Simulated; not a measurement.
AgI, one cell by several methods

```
Ag I
1.0
     0.00000    3.36596    3.23650
     3.36596    0.00000    3.23650
     3.36596    3.36596    0.00000
Ag I
1 1
Direct
  0.00000 0.00000 0.00000
  0.75000 0.75000 0.75000
```

Atom numbers follow the list: Ag1, I2.

The cell is COD entry 9008829, as deposited and not checked against the literature; nothing was relaxed. It differs from other determinations. The listed cell was then made from it by scaling, straining or moving an atom.

No spin–orbit coupling, which matters for the heavy atoms here.

All numbers are computed: DFT, PBE, PAW with the program's default frozen-core files, scalar-relativistic; DFT, PBE, all-electron LAPW, scalar-relativistic.

For PAW: a Γ-centred 7×7×7 k mesh, Fermi–Dirac smearing of 0.01 eV, cutoff 420 eV, no spin polarisation. LAPW targets a basis error of 0.5 meV/atom. The runs share mesh, smearing and spin set-up. Plane-wave (PAW) pressures include the program's estimate of the Pulay term.

Stress and pressure are positive in compression.

The change that made this cell: x and y strained by +4 %, z held.

PAW results:

```json
{"quantity": "pressure (GPa)", "PAW": "-0.21"}
{"quantity": "stress xx (GPa)", "PAW": "-0.29"}
{"quantity": "stress zz (GPa)", "PAW": "-0.03"}
{"quantity": "band gap (eV)", "PAW": "1.305"}
```

Question: What does all-electron LAPW give for the same quantities?

Answer: 
| quantity | LAPW |
| --- | --- |
| pressure (GPa) | -0.20 |
| stress xx (GPa) | -0.28 |
| stress zz (GPa) | -0.03 |
| band gap (eV) | 1.306 |

Run times: of two timed runs behind this (inputs of 2 atoms), the shorter needed 3.4 s of wall time and the longer 8.5 s, on one thread of AMD EPYC 9R45 (Zen 5). Launch command: `dft run input.yaml --threads 1 --pin off --max-ram 2048MiB --backend cpu --events-out ev --progress --plain --runs-dir out`. The hosts were shared, so the times are rough. The program was a development build.
